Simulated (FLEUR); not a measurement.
# EuSe (Fm-3m) in FLEUR: single point with PBE

Aim: the single point of EuSe with PBE.

Everything below comes from runs of FLEUR MaX-R8.1 (later development tree). Logs are shortened: lines on timing, memory, paths and dates and some standing lists are left out, and cuts for length are marked.

### 1 The crystal as given

Symmetry: Fm-3m, No. 225, cubic system. The conventional cell has a = 6.191 Å, b = 6.191 Å, c = 6.191 Å, α = 90.00°, β = 90.00°, γ = 90.00°. Eu (site symmetry m-3m) is surrounded by 6 Se at 3.10 Å. Se (site symmetry m-3m) is surrounded by 6 Eu at 3.10 Å.

### 2 Single point, PBE, collinear spin, ferromagnetic start

Contents of inp.xml:

```xml
<?xml version="1.0" encoding="UTF-8" standalone="no"?>
<fleurInput fleurInputVersion="0.39">
   <comment>
      EuSe                                                                                                
   </comment>
   <calculationSetup>
      <cutoffs Kmax="4.1" Gmax="12.7" GmaxXC="12.7" numbands="0"/>
      <scfLoop itmax="60" minDistance="0.00001" maxIterBroyd="15" imix="Anderson" alpha="0.05" precondParam="0.0" spinf="2.0" sdNocoIR="T"/>
      <coreElectrons ctail="T" frcor="F" kcrel="0" coretail_lmax="0"/>
      <xcFunctional name="pbe" relativisticCorrections="F"/>
      <magnetism jspins="2"/>
      <soc l_soc="F" theta="0.0" phi="0.0" spav="F"/>
      <expertModes spex="0" secvar="F"/>
      <geometryOptimization l_f="T" forcealpha="1.0" forcemix="BFGS" epsdisp="0.0005" epsforce="0.0002"/>
      <ldaU l_linMix="F" mixParam="0.05" spinf="1.0"/>
   </calculationSetup>
   <cell>
      <bzIntegration valenceElectrons="33.0" mode="hist" fermiSmearingEnergy="0.00183747">
         <kPointListSelection listName="default-1"/>
         <!-- k-points included here -->
         <xi:include xmlns:xi="http://www.w3.org/2001/XInclude" href="kpts.xml"> </xi:include>
      </bzIntegration>
      <!-- symmetry operations included here -->
      <xi:include xmlns:xi="http://www.w3.org/2001/XInclude" href="sym.xml"> </xi:include>
      <bulkLattice scale="1.0">
         <bravaisMatrix>
            <row-1>    0.0000000000000000     5.8496472186992996     5.8496472186992996</row-1>
            <row-2>    5.8496472186992996     0.0000000000000000     5.8496472186992996</row-2>
            <row-3>    5.8496472186992996     5.8496472186992996     0.0000000000000000</row-3>
         </bravaisMatrix>
      </bulkLattice>
   </cell>
   <atomSpecies>
      <species name="Europium (7.000" element="Eu" atomicNumber="63">
         <mtSphere radius="2.66" gridPoints="879" logIncrement="0.015"/>
         <atomicCutoffs lmax="11" lnonsphr="8"/>
         <electronConfig flipSpins="F">
            <coreConfig>(1s1/2) (2s1/2) (2p1/2) (2p3/2) (3s1/2) (3p1/2) (3p3/2) (4s1/2) (3d3/2) (3d5/2) (4p1/2) (4p3/2) (4d3/2) (4d5/2)</coreConfig>
            <valenceConfig>(5s1/2) (5p1/2) (5p3/2) (6s1/2) (4f5/2) (4f7/2)</valenceConfig>
            <stateOccupation state="(4f5/2)" spinUp="3.0" spinDown="0.0"/>
            <stateOccupation state="(4f7/2)" spinUp="4.0" spinDown="0.0"/>
         </electronConfig>
         <energyParameters s="6" p="5" d="5" f="4"/>
         <lo type="SCLO" l="0" n="5" eDeriv="0"/>
         <lo type="HELO" l="1" n="6" eDeriv="0"/>
         <lo type="HELO" l="1" n="6" eDeriv="1"/>
         <lo type="SCLO" l="2" n="5" eDeriv="2"/>
         <lo type="SCLO" l="3" n="4" eDeriv="2"/>
      </species>
      <species name="Selenium (Se)" element="Se" atomicNumber="34">
         <mtSphere radius="2.41" gridPoints="823" logIncrement="0.015"/>
         <atomicCutoffs lmax="10" lnonsphr="8"/>
         <electronConfig flipSpins="F">
            <coreConfig>(1s1/2) (2s1/2) (2p1/2) (2p3/2) (3s1/2) (3p1/2) (3p3/2)</coreConfig>
            <valenceConfig>(3d3/2) (3d5/2) (4s1/2) (4p1/2) (4p3/2)</valenceConfig>
            <stateOccupation state="(4p1/2)" spinUp="0.666667" spinDown="0.666667"/>
            <stateOccupation state="(4p3/2)" spinUp="1.333333" spinDown="1.333333"/>
         </electronConfig>
         <energyParameters s="4" p="4" d="4" f="4"/>
         <lo type="SCLO" l="2" n="3" eDeriv="0"/>
         <lo type="SCLO" l="0" n="4" eDeriv="2"/>
         <lo type="SCLO" l="1" n="4" eDeriv="2"/>
         <lo type="SCLO" l="3" n="4" eDeriv="2"/>
      </species>
   </atomSpecies>
   <atomGroups>
      <atomGroup species="Europium (7.000">
         <relPos label="                   1">.0000000000 .0000000000 .0000000000</relPos>
         <force calculate="T" relaxXYZ="TTT"/>
      </atomGroup>
      <atomGroup species="Selenium (Se)">
         <relPos label="                   2">1.000/2.000 1.000/2.000 1.000/2.000</relPos>
         <force calculate="T" relaxXYZ="TTT"/>
      </atomGroup>
   </atomGroups>
   <output dos="F" band="F" slice="F">
      <checks vchk="F" cdinf="F"/>
      <bandDOS minEnergy="-.5*Htr" maxEnergy="0.5*Htr" sigma="0.015" storeEVData="T"/>
      <vacuumDOS vacdos="F" integ="F" star="F" nstars="0" locx1="0.0" locy1="0.0" locx2="0.0" locy2="0.0" nstm="0" tworkf="0.0"/>
      <unfoldingBand unfoldBand="F" supercellX="1" supercellY="1" supercellZ="1"/>
      <plotting iplot="0" polar="F">
         <plot TwoD="T" vec1="  1.0  0.0  0.0" vec2="  0.0  1.0  0.0" vec3="  0.0  0.0  1.0" zero="  0.0  0.0  0.0" file="plot"/>
      </plotting>
      <chargeDensitySlicing numkpt="0" minEigenval="0.0" maxEigenval="0.0" nnne="0" pallst="F"/>
      <specialOutput eonly="F"/>
      <moessbauerParams electricFieldGradient="T" isomerShift="T" coreHyperfine="T" valenceHyperfine="T"/>
      <magneticCircularDichroism mcd="F" energyLo="-10.0" energyUp="0.0"/>
   </output>
  <!-- We include the file relax.xml here to enable relaxations (see documentation) -->
  <xi:include xmlns:xi="http://www.w3.org/2001/XInclude" href="relax.xml"> <xi:fallback/> </xi:include>
</fleurInput>
```

Contents of crystal.txt:

```
EuSe
&input cartesian=F /
0.0000000000  3.0955000000  3.0955000000
3.0955000000  0.0000000000  3.0955000000
3.0955000000  3.0955000000  0.0000000000
1.8897261246
1.0 1.0 1.0

2
63 0.0000000000  0.0000000000  0.0000000000 : 7.000
34 0.5000000000  0.5000000000  0.5000000000

&kpt div1=8 div2=8 div3=8 gamma=T /
```

Potentials or basis: all-electron, FLAPW.

Command:

```bash
$ inpgen -f crystal.txt -profile fastHighL
$ # inp.xml edited to the form shown
$ fleur_MPI
```

The log of the run:

```text
Welcome to FLEUR        (www.flapw.de)
      MaX-Release 8.1          (www.max-centre.eu)

 ========== k-point set info ==========
 Selected k-point list: default-1
 k-point list type: mesh
 8 x 8 x 8
 Number of k points: 29

 ------------Calculation Setup---------------------------
 Number of MPI-tasks      :            1
 Number of PE/node        :            1
 Number of OMP-threads    :            1
 Most efficient MPI parallelization for:
           1          29
 Additional eigenvalue parallelization possible
 Number of basis functions:          553
 Approximate size of matrices (H+S) per k-point:         0.005 GB
 --------------------------------------------------------
 Iteration:     1   Distance:      19.72618327 me/bohr^3
 Iteration:     2   Distance:       6.72493436 me/bohr^3
 Iteration:     3   Distance:       3.94302084 me/bohr^3
 Iteration:     4   Distance:       4.71561056 me/bohr^3
 Iteration:     5   Distance:       2.41299149 me/bohr^3
 Iteration:     6   Distance:       1.92707561 me/bohr^3
 Iteration:     7   Distance:       0.72990429 me/bohr^3
 Iteration:     8   Distance:       0.56861511 me/bohr^3
 Iteration:     9   Distance:       0.10157786 me/bohr^3
 Iteration:    10   Distance:       0.07879780 me/bohr^3
 Iteration:    11   Distance:       0.06968576 me/bohr^3
 Iteration:    12   Distance:       0.02586244 me/bohr^3
 Iteration:    13   Distance:       0.03036322 me/bohr^3
 Iteration:    14   Distance:       0.00371014 me/bohr^3
 Iteration:    15   Distance:       0.00175432 me/bohr^3
 Iteration:    16   Distance:       0.00141691 me/bohr^3
 Iteration:    17   Distance:       0.00093693 me/bohr^3
 Iteration:    18   Distance:       0.00039623 me/bohr^3
 Iteration:    19   Distance:       0.00013772 me/bohr^3
 Iteration:    20   Distance:       0.00005653 me/bohr^3
 Iteration:    21   Distance:       0.00006359 me/bohr^3
 Iteration:    22   Distance:       0.00003276 me/bohr^3
 Iteration:    23   Distance:       0.00001008 me/bohr^3
 Iteration:    24   Distance:       0.00000218 me/bohr^3

 ********************************************************************
 Run finished successfully
 Stop message:
   Structural relaxation: Done
 ********************************************************************
```

It took 4.1 min on 1 thread of Arm Neoverse V1, shared host; peak memory 0.09 GiB.

Results:

* Free energy: -361445.6356 eV
* Band gap on the k mesh: none (metal or under the smearing width)
* Net moment: 6.99 μB per cell
* Site moments: Eu +6.81; Se -0.06 μB
* Valence electrons inside the program's atomic spheres: Eu 14.83; Se 14.60 (radii Eu 2.66, Se 2.41 bohr)

Levels at points of the mesh, in eV from the Fermi level:
Spin up:
```tsv
k point	band 16	band 17	band 18	band 19	band 20	band 21	band 22	band 23	band 24	band 25
(0.00, 0.00, 0.00)	-0.30	-0.30	0.02	0.02	0.02	0.51	1.08	1.08	1.08	1.87
(0.00, 0.00, 0.50)	-0.40	-0.33	-0.33	-0.30	-0.29	2.61	3.15	3.36	3.36	6.26
(0.00, 0.50, 0.50)	-0.36	-0.34	-0.34	-0.31	-0.14	-0.14	2.71	2.91	4.09	4.25
```
Spin down:
| k point | band 9 | band 10 | band 11 | band 12 | band 13 | band 14 | band 15 | band 16 | band 17 | band 18 |
| --- | --- | --- | --- | --- | --- | --- | --- | --- | --- | --- |
| (0.00, 0.00, 0.00) | -17.97 | -13.58 | -2.26 | -2.26 | -2.26 | 1.05 | 1.80 | 1.80 | 1.80 | 2.64 |
| (0.00, 0.00, 0.50) | -17.98 | -12.79 | -4.92 | -3.41 | -3.41 | 2.62 | 3.98 | 4.02 | 4.02 | 4.32 |
| (0.00, 0.50, 0.50) | -18.05 | -13.26 | -3.66 | -2.72 | -2.72 | -0.06 | 3.35 | 3.78 | 4.17 | 4.24 |

Core levels (eV from the Fermi level):
```csv
atom,levels
1 Eu,"1s1/2 -48317.4, 2s1/2 -7926.4, 2p1/2 -7518.9, 2p3/2 -6870.9, 3s1/2 -1741.6, 3p1/2 -1565.7, 3p3/2 -1433.7, 4s1/2 -344.4, 3d3/2 -1129.4, 3d5/2 -1100.7, 4p1/2 -276.5, 4p3/2 -247.4, 4d3/2 -135.7, 4d5/2 -130.4"
2 Se,"1s1/2 -12495.7, 2s1/2 -1601.2, 2p1/2 -1435.8, 2p3/2 -1394.0, 3s1/2 -208.2, 3p1/2 -151.6, 3p3/2 -145.8"
```

Caveat: spin-orbit coupling is left out, which moves the levels of the heavy elements; a cell with one magnetic atom can't hold antiferromagnetic order, which such compounds often take; without U or exact exchange the f levels are misplaced, which can close gaps and shift moments and volumes. With open d or f shells a metallic result of PBE can be an artefact of self-interaction; +U or a hybrid may open a gap.
